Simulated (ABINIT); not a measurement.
# TiSi (Amm2) in ABINIT: single point with PBE

Aim: the single point of TiSi with PBE.

Everything below comes from runs of ABINIT 10.8.3 (patched build). Logs are shortened: lines on timing, memory, paths and dates and some standing lists are left out, and cuts for length are marked. The log counts tension as positive stress, the text compression.

**1. The crystal as given**

Symmetry: Amm2, No. 38, orthorhombic system. The conventional cell has a = 3.799 Å, b = 3.613 Å, c = 4.279 Å, α = 90.00°, β = 90.00°, γ = 90.00°. Around Ti (site symmetry mm2) lie 8 Si at 2.62 to 2.90 Å and 4 Ti at 2.80 Å. Around Si (site symmetry mm2) lie 8 Ti at 2.62 to 2.90 Å and 4 Si at 2.80 Å.

The cell comes from a database or a generator and needn't be the stable form of this composition.

**2. Single point, PBE**

The input, run.abi:

```
# Pseudopotentials
pp_dirpath "./"
pseudos "Ti.GGA_PBE-JTH.xml, Si.GGA_PBE-JTH.xml"

# Structure
acell 3.798949 2.8002737365 2.8002737365 Angstrom
rprim
     1.0000000000     0.0000000000     0.0000000000
     0.0000000000     0.6451858533     0.7640256637
     0.0000000000    -0.6451858533     0.7640256637
ntypat 2
znucl 22 14
natom 2
typat 1 2
xred
     0.0000000000     0.0448360000     0.0448360000
     0.5000000000     0.5566640000     0.5566640000
chkprim 0
chksymtnons 0
tolsym 1.0e-6

# Plane-wave basis
ecut 13.0
pawecutdg 26.0
pawxcdev 0

# k points
kptopt 1
ngkpt 5 8 8
nshiftk 1
shiftk 0.0 0.0 0.0

# Exchange and correlation
ixc 11

# Bands and occupations
nband 12
occopt 3
tsmear 0.05 eV

# SCF cycle
nstep 100
tolvrs 1.0e-9

# Output
iomode 3
prtwf 0
prtden 0
prteig 0
prtebands 0
```

Potentials or basis: JTH PAW PBE v2.0.

On the command line:

```
$ abinit run.abi > log 2>&1
```

run.abo:

```text
.Version 10.8.3 of ABINIT
 Symmetries : space group Am m 2 (# 38); Bravais oC (1-face-center ortho.)
================================================================================
 Values of the parameters that define the memory need of the present run
     intxc =       0    ionmov =       0      iscf =      17    lmnmax =      18
     lnmax =       6     mgfft =      24  mpssoang =       3    mqgrid =    3001
     natom =       2  nloc_mem =       2    nspden =       1   nspinor =       1
    nsppol =       1      nsym =       4    n1xccc =       1    ntypat =       2
    occopt =       3   xclevel =       2
       mpw =         453          nfft =        7776          nkpt =          63
 PAW method is used; the additional fine FFT grid is defined by:
   mgfftf=        36    nfftf =     26244
================================================================================
================================================================================

--------------------------------------------------------------------------------
------------- Echo of variables that govern the present computation ------------
--------------------------------------------------------------------------------
 -outvars: echo values of preprocessed input variables --------
            acell      7.1789731763E+00  5.2917504396E+00  5.2917504396E+00 Bohr
              amu      4.78800000E+01  2.80855000E+01
          chkprim           0
      chksymtnons           0
             ecut      1.30000000E+01 Hartree
                       outvar_i_n : Printing only first  50 k-points.
              ixc          11
                       outvar_i_n : Printing only first  50 k-points.
         kptrlatt        5    0    0      0    8    0      0    0    8
          kptrlen      3.58948659E+01
            natom           2
            nband          12
            ngfft          24      18      18
          ngfftdg          36      27      27
             nkpt          63
            nstep         100
             nsym           4
           ntypat           2
                       prtocc : prtvol=0, do not print more k-points.
           occopt           3
        pawecutdg      2.60000000E+01 Hartree
         pawxcdev           0
           prtden           0
        prtebands           0
           prteig           0
            prtwf           0
            rprim      1.0000000000E+00  0.0000000000E+00  0.0000000000E+00
                       0.0000000000E+00  6.4518585330E-01  7.6402566370E-01
                       0.0000000000E+00 -6.4518585330E-01  7.6402566370E-01
          spgroup          38
           tolsym      1.00000000E-06
           tolvrs      1.00000000E-09
           tsmear      1.83746611E-03 Hartree
            typat      1  2
           useylm           1
                       outvars : Printing only first  50 k-points.
           xangst      0.0000000000E+00 -5.0671155238E-18  1.9185154024E-01
                       1.8994745000E+00  3.4913000401E-17  2.3819441028E+00
            xcart      0.0000000000E+00 -9.5754605884E-18  3.6254686788E-01
                       3.5894865881E+00  6.5976008991E-17  4.5012220016E+00
             xred      0.0000000000E+00  4.4836000000E-02  4.4836000000E-02
                       5.0000000000E-01  5.5666400000E-01  5.5666400000E-01
            znucl       22.00000   14.00000

================================================================================

 chkinp: Checking input parameters for consistency.

================================================================================
== DATASET  1 ==================================================================

--- !DatasetInfo
iteration_state: {dtset: 1, }
dimensions: {natom: 2, nkpt: 63, mband: 12, nsppol: 1, nspinor: 1, nspden: 1, mpw: 453, }
cutoff_energies: {ecut:  13.0, pawecutdg:  26.0, }
electrons: {nelect:   1.60000000E+01, charge:   0.00000000E+00, occopt:   3.00000000E+00, tsmear:   1.83746611E-03, }
meta: {optdriver: 0, ionmov: 0, optcell: 0, iscf: 17, paral_kgb: 0, }
...

 Exchange-correlation functional for the present dataset will be:
  GGA: Perdew-Burke-Ernzerhof functional - ixc=11
  J.P.Perdew, K.Burke, M.Ernzerhof, PRL 77, 3865 (1996)

 Real(R)+Recip(G) space primitive vectors, cartesian coordinates (Bohr,Bohr^-1):
 R(1)=  7.1789732  0.0000000  0.0000000  G(1)=  0.1392957  0.0000000  0.0000000
 R(2)=  0.0000000  3.4141625  4.0430331  G(2)=  0.0000000  0.1464488  0.1236695
 R(3)=  0.0000000 -3.4141625  4.0430331  G(3)=  0.0000000 -0.1464488  0.1236695
 Unit cell volume ucvol=  1.9819095E+02 bohr^3
 Angles (23,13,12)=  8.03592231E+01  9.00000000E+01  9.00000000E+01 degrees

 Coarse grid specifications (used for wave-functions):

 getcut: wavevector=  0.0000  0.0000  0.0000  ngfft=  24  18  18
         ecut(hartree)=     13.000   => boxcut(ratio)=   2.05974

 Fine grid specifications (used for densities):

 getcut: wavevector=  0.0000  0.0000  0.0000  ngfft=  36  27  27
         ecut(hartree)=     26.000   => boxcut(ratio)=   2.14074

--- Pseudopotential description ------------------------------------------------
- pspini: atom type   1  psp file is ./Ti.GGA_PBE-JTH.xml
 Pseudopotential format is: paw10
 basis_size (lnmax)=  6 (lmn_size= 18), orbitals=   0   0   1   1   2   2
 Spheres core radius: rc_sph= 2.30802695
 Shapefunction is BESSEL type: shapef(r,l)=aa(1,l)*jl(q(1,l)*r)+aa(2,l)*jl(q(2,l)*r)
 Radius for shape functions =  2.01037111
 Compensation charge density is not taken into account in XC energy/potential

- pspini: atom type   2  psp file is ./Si.GGA_PBE-JTH.xml
 Pseudopotential format is: paw10
 basis_size (lnmax)=  4 (lmn_size=  8), orbitals=   0   0   1   1
 Spheres core radius: rc_sph= 1.90944987
 Shapefunction is BESSEL type: shapef(r,l)=aa(1,l)*jl(q(1,l)*r)+aa(2,l)*jl(q(2,l)*r)
 Radius for shape functions =  1.60149249
 Compensation charge density is not taken into account in XC energy/potential

   4.83644973E+02                                ecore*ucvol(ha*bohr**3)
--------------------------------------------------------------------------------

================================================================================

--- !BeginCycle
iteration_state: {dtset: 1, }
solver: {iscf: 17, nstep: 100, nline: 4, wfoptalg: 10, }
tolerances: {tolvrs: 1.00E-09, }
...

     iter   Etot(hartree)      deltaE(h)  residm     nres2
 ETOT  1  -61.800981827460    -6.180E+01 5.603E+00 5.096E+00
 ETOT  2  -62.678666279951    -8.777E-01 2.905E-01 8.046E-01
 ETOT  3  -62.674571866128     4.094E-03 5.686E-02 2.057E-01
 ETOT  4  -62.674499456064     7.241E-05 1.411E-02 4.139E-02
 ETOT  5  -62.674766417275    -2.670E-04 5.269E-03 1.657E-03
 ETOT  6  -62.675010767408    -2.444E-04 1.472E-03 1.576E-03
 ETOT  7  -62.675094487683    -8.372E-05 1.682E-03 6.013E-04
 ETOT  8  -62.675133531195    -3.904E-05 8.389E-04 4.292E-05
 ETOT  9  -62.675155003813    -2.147E-05 1.258E-03 2.269E-05
 ETOT 10  -62.675164705884    -9.702E-06 4.749E-04 1.568E-05
 ETOT 11  -62.675169803228    -5.097E-06 9.290E-04 1.044E-06
 ETOT 12  -62.675172593059    -2.790E-06 3.395E-04 5.113E-06
 ETOT 13  -62.675174193003    -1.600E-06 4.067E-04 3.918E-07
 ETOT 14  -62.675175158810    -9.658E-07 1.396E-04 2.082E-07
 ETOT 15  -62.675175748895    -5.901E-07 1.367E-04 2.578E-07
 ETOT 16  -62.675176119510    -3.706E-07 9.290E-05 2.532E-08
 ETOT 17  -62.675176355142    -2.356E-07 4.233E-05 2.937E-07
 ETOT 18  -62.675176508460    -1.533E-07 1.508E-04 1.615E-07
 ETOT 19  -62.675176608189    -9.973E-08 3.326E-05 3.086E-07
 ETOT 20  -62.675176673585    -6.540E-08 2.434E-04 9.478E-08
 ETOT 21  -62.675176717895    -4.431E-08 4.522E-05 2.486E-07
 ETOT 22  -62.675176746738    -2.884E-08 3.867E-04 5.240E-08
 ETOT 23  -62.675176766411    -1.967E-08 5.921E-05 1.754E-08
 ETOT 24  -62.675176779855    -1.344E-08 5.857E-04 1.057E-08
 ETOT 25  -62.675176788920    -9.065E-09 7.408E-05 1.984E-08
 ETOT 26  -62.675176795082    -6.163E-09 7.837E-04 9.493E-09
 ETOT 27  -62.675176799272    -4.190E-09 8.566E-05 1.064E-08
 ETOT 28  -62.675176802147    -2.875E-09 7.861E-04 6.393E-09
 ETOT 29  -62.675176804106    -1.959E-09 8.430E-05 7.953E-09
 ETOT 30  -62.675176805452    -1.346E-09 3.840E-04 4.081E-09
 ETOT 31  -62.675176806378    -9.260E-10 6.228E-05 5.924E-09
 ETOT 32  -62.675176807015    -6.373E-10 3.340E-05 3.898E-09
 ETOT 33  -62.675176807454    -4.392E-10 4.992E-05 2.962E-09
 ETOT 34  -62.675176807757    -3.032E-10 1.538E-05 2.529E-09
 ETOT 35  -62.675176807966    -2.085E-10 2.836E-05 3.157E-09
 ETOT 36  -62.675176808110    -1.443E-10 9.579E-06 2.388E-09
 ETOT 37  -62.675176808209    -9.919E-11 1.699E-05 2.656E-09
 ETOT 38  -62.675176808279    -6.957E-11 5.968E-06 2.603E-09
 ETOT 39  -62.675176808326    -4.733E-11 1.019E-05 2.611E-09
 ETOT 40  -62.675176808361    -3.490E-11 3.694E-06 3.995E-09
 ETOT 41  -62.675176808380    -1.918E-11 6.127E-06 1.228E-09
 ETOT 42  -62.675176808395    -1.490E-11 2.274E-06 1.164E-10

 At SCF step   42       nres2   =  1.16E-10 < tolvrs=  1.00E-09 =>converged.

 Cartesian components of stress tensor (hartree/bohr^3)
  sigma(1 1)= -1.70895327E-05  sigma(3 2)=  0.00000000E+00
  sigma(2 2)= -6.21659737E-05  sigma(3 1)=  0.00000000E+00
  sigma(3 3)=  5.50348982E-05  sigma(2 1)=  0.00000000E+00

--- !ResultsGS
iteration_state: {dtset: 1, }
comment   : Summary of ground state results
lattice_vectors:
- [  7.1789732,   0.0000000,   0.0000000, ]
- [  0.0000000,   3.4141625,   4.0430331, ]
- [  0.0000000,  -3.4141625,   4.0430331, ]
lattice_lengths: [   7.17897,    5.29175,    5.29175, ]
lattice_angles: [ 80.359,  90.000,  90.000, ] # degrees, (23, 13, 12)
lattice_volume:   1.9819095E+02
convergence: {deltae: -1.490E-11, res2:  1.164E-10, residm:  2.274E-06, diffor: null, }
etotal    :  -6.26751768E+01
entropy   :   0.00000000E+00
fermie    :   3.41969771E-01
cartesian_stress_tensor: # hartree/bohr^3
- [ -1.70895327E-05,   0.00000000E+00,   0.00000000E+00, ]
- [  0.00000000E+00,  -6.21659737E-05,   0.00000000E+00, ]
- [  0.00000000E+00,   0.00000000E+00,   5.50348982E-05, ]
pressure_GPa:   2.3753E-01
xred      :
- [  0.0000E+00,   4.4836E-02,   4.4836E-02, Ti]
- [  5.0000E-01,   5.5666E-01,   5.5666E-01, Si]
cartesian_forces: # hartree/bohr
- [ -0.00000000E+00,  -1.54450640E-20,   8.98928380E-04, ]
- [ -0.00000000E+00,   1.54450640E-20,  -8.98928380E-04, ]
force_length_stats: {min:   8.98928380E-04, max:   8.98928380E-04, mean:   8.98928380E-04, }
...

 Integrated electronic density in atomic spheres:
 ------------------------------------------------
 Atom  Sphere_radius  Integrated_density
    1        2.30803         10.28709955
    2        1.90945          1.51904390

================================================================================

 ----iterations are completed or convergence reached----

 Mean square residual over all n,k,spin=   40.409E-10; max=  22.744E-07
 reduced coordinates (array xred) for    2 atoms
       0.000000000000      0.044836000000      0.044836000000
       0.500000000000      0.556664000000      0.556664000000
 rms dE/dt=  2.9686E-03; max dE/dt=  3.5349E-03; dE/dt below (all hartree)
    1       0.000000000000     -0.003733893391     -0.003733893391
    2       0.000000000000      0.003534901072      0.003534901072

 cartesian coordinates (angstrom) at end:
    1      0.00000000000000    -0.00000000000000     0.19185154023837
    2      1.89947450000000     0.00000000000000     2.38194410284715

 cartesian forces (hartree/bohr) at end:
    1     -0.00000000000000    -0.00000000000000     0.00089892837969
    2     -0.00000000000000     0.00000000000000    -0.00089892837969
 frms,max,avg= 5.1899654E-04 8.9892838E-04   0.000E+00  0.000E+00  2.461E-05 h/b

 cartesian forces (eV/Angstrom) at end:
    1     -0.00000000000000    -0.00000000000000     0.04622475582823
    2     -0.00000000000000     0.00000000000000    -0.04622475582823
 frms,max,avg= 2.6687875E-02 4.6224756E-02   0.000E+00  0.000E+00  1.265E-03 e/A
 length scales=  7.178973176291  5.291750439557  5.291750439557 bohr
              =  3.798949000000  2.800273736500  2.800273736500 angstroms
 Fermi (or HOMO) energy (hartree) =   0.34197   Average Vxc (hartree)=  -0.42179
 Eigenvalues (hartree) for nkpt=  63  k points:
 kpt#   1, nband= 12, wtk=  0.00313, kpt=  0.0000  0.0000  0.0000 (reduced coord)
  -1.74097   -0.87421   -0.85891   -0.85593   -0.08749    0.25498    0.28250    0.30236
   0.40239    0.42843    0.44591    0.53005
      occupation numbers for kpt#   1
   2.00000    2.00000    2.00000    2.00000    2.00000    2.00000    2.00000    2.00000
   0.00000    0.00000    0.00000    0.00000
 prteigrs : prtvol=0 or 1, do not print more k-points.

--- !EnergyTerms
iteration_state     : {dtset: 1, }
comment             : Components of total free energy in Hartree
kinetic             :  9.39169602273414E+00
hartree             :  1.43851713215884E+01
xc                  : -5.68973781321945E+00
Ewald energy        : -4.49942790673852E+01
psp_core            :  2.44029797677148E+00
local_psp           : -3.98256306138104E+01
PAW spherical_terms :  1.61777610447587E+00
internal            : -6.26747060688452E+01
'-kT*entropy'       : -4.71838678922792E-04
total_energy        : -6.26751779075241E+01
total_energy_eV     : -1.70547847407721E+03
...

--- !EnergyTermsDC
iteration_state     : {dtset: 1, }
comment             : '"Double-counting" decomposition of free energy'
band_energy         : -7.10759386253007E+00
Ewald energy        : -4.49942790673852E+01
psp_core            :  2.44029797677148E+00
xc_dc               : -1.46726016291368E+01
PAW spherical_terms :  1.65947161256421E+00
internal            : -6.26747049697164E+01
'-kT*entropy'       : -4.71838678922792E-04
total_energy_dc     : -6.26751768083953E+01
total_energy_dc_eV  : -1.70547844416840E+03
...

--- !EnergyTermsWithPAWCore
iteration_state     : {dtset: 1, }
comment             : 'Components of total free energy, including PAW core contributions'
Total energy        : -1.14388437746542E+03
Total energy DC     : -1.14388437636629E+03
Total energy (eV)   : -3.11266796159552E+04
Total energy DC (eV): -3.11266795860463E+04
...

 Cartesian components of stress tensor (hartree/bohr^3)
  sigma(1 1)= -1.70895327E-05  sigma(3 2)=  0.00000000E+00
  sigma(2 2)= -6.21659737E-05  sigma(3 1)=  0.00000000E+00
  sigma(3 3)=  5.50348982E-05  sigma(2 1)=  0.00000000E+00

-Cartesian components of stress tensor (GPa)         [Pressure=  2.3753E-01 GPa]
- sigma(1 1)= -5.02791411E-01  sigma(3 2)=  0.00000000E+00
- sigma(2 2)= -1.82898609E+00  sigma(3 1)=  0.00000000E+00
- sigma(3 3)=  1.61918261E+00  sigma(2 1)=  0.00000000E+00

== END DATASET(S) ==============================================================
================================================================================

 -outvars: echo values of variables after computation  --------
            acell      7.1789731763E+00  5.2917504396E+00  5.2917504396E+00 Bohr
           etotal     -6.2675176808E+01
            fcart     -0.0000000000E+00 -1.5445063952E-20  8.9892837969E-04
                      -0.0000000000E+00  1.5445063952E-20 -8.9892837969E-04
            rprim      1.0000000000E+00  0.0000000000E+00  0.0000000000E+00
                       0.0000000000E+00  6.4518585330E-01  7.6402566370E-01
                       0.0000000000E+00 -6.4518585330E-01  7.6402566370E-01
           strten     -1.7089532720E-05 -6.2165973745E-05  5.5034898201E-05
                       0.0000000000E+00  0.0000000000E+00  0.0000000000E+00
           xangst      0.0000000000E+00 -5.0671155238E-18  1.9185154024E-01
                       1.8994745000E+00  3.4913000401E-17  2.3819441028E+00
             xred      0.0000000000E+00  4.4836000000E-02  4.4836000000E-02
                       5.0000000000E-01  5.5666400000E-01  5.5666400000E-01
 Calculation completed.
```

Run time: 28 s. Hardware: 1 thread of Intel Xeon 6975P-C (Granite Rapids), shared host; peak memory 0.09 GiB.

Results:

| Item | Value |
| --- | --- |
| Free energy | -1705.4784 eV |
| Pressure | 0.2 GPa |
| Largest force | 0.046 eV/Å |
| Band gap on the k mesh | none (metal or under the smearing width) |
| Valence electrons inside the program's atomic spheres | Ti 10.29; Si 1.52 |

Forces in eV/Å, atoms in the order of the input:
```
Ti   0.000  0.000  0.046
Si   0.000  0.000 -0.046
```

Stress tensor (GPa, compression positive):
```
 0.50  0.00  0.00
 0.00  1.83  0.00
 0.00  0.00 -1.62
```
